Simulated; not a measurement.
**LiIn: what symmetry allows forces and stress to be**

```xyz
4
Lattice="-0.0679 3.4115 3.4115 3.4115 -0.0679 3.4115 3.4115 3.4115 -0.0679" Properties=species:S:1:pos:R:3 pbc="T T T"
Li    0.0429    0.0429    0.0429
Li    1.6459    1.6459    1.6459
In    3.4007    3.4007    3.4007
In    5.0433    5.0433    5.0433
```

Computed with an electronic-structure code, DFT PBE, scalar-relativistic, plane waves, PAW.

Plane waves to 420 eV, a k mesh through Γ of 9×9×9 on the computed 4-atom cell and Gaussian smearing (0.10 eV); no spin polarisation.

This distorted cell has space group R-3m, with 12 operations.

Question: Without a calculation: in which directions can each atom feel a force?

Answer: A force must be left unchanged by every operation that keeps its atom in place, so it lies in the space that those operations leave fixed. Atoms that the group maps onto each other feel forces of one size.
```
atom site symmetry operations at the site equivalent to atom allowed force (Cartesian)
 Li1             3m                       6                   1   along (0.58, 0.58, 0.58)
 Li2             3m                       6                   1   along (0.58, 0.58, 0.58)
 In3             3m                       6                   3   along (0.58, 0.58, 0.58)
 In4             3m                       6                   3   along (0.58, 0.58, 0.58)
```

That leaves 2 independent force components of 12. A relaxation in this cell that keeps the symmetry moves the atoms in these directions alone.

Question: And the stress tensor?

Answer: It must be invariant under the point group, which leaves 2 independent components: xx = yy, xx = zz, yy = zz, yz = xz, yz = xy, xz = xy.

Question: Do the computed values obey this?

Answer: Yes. Forces (eV/Å):
```
Li1 -0.102 -0.102 -0.102
Li2  0.102  0.102  0.102
In3 -0.289 -0.289 -0.289
In4  0.289  0.289  0.289
```

Stress (GPa, compression positive, xx yy zz yz xz xy): 0.35 0.35 0.35 0.88 0.88 0.88. The program imposes the same operations on density, forces and stress, so this confirms the analysis and is no independent test of the calculation.

The PBE single point behind this (4 atoms in its input) needed 7 s (wall time) on one thread (processor not recorded). The program was a development build.
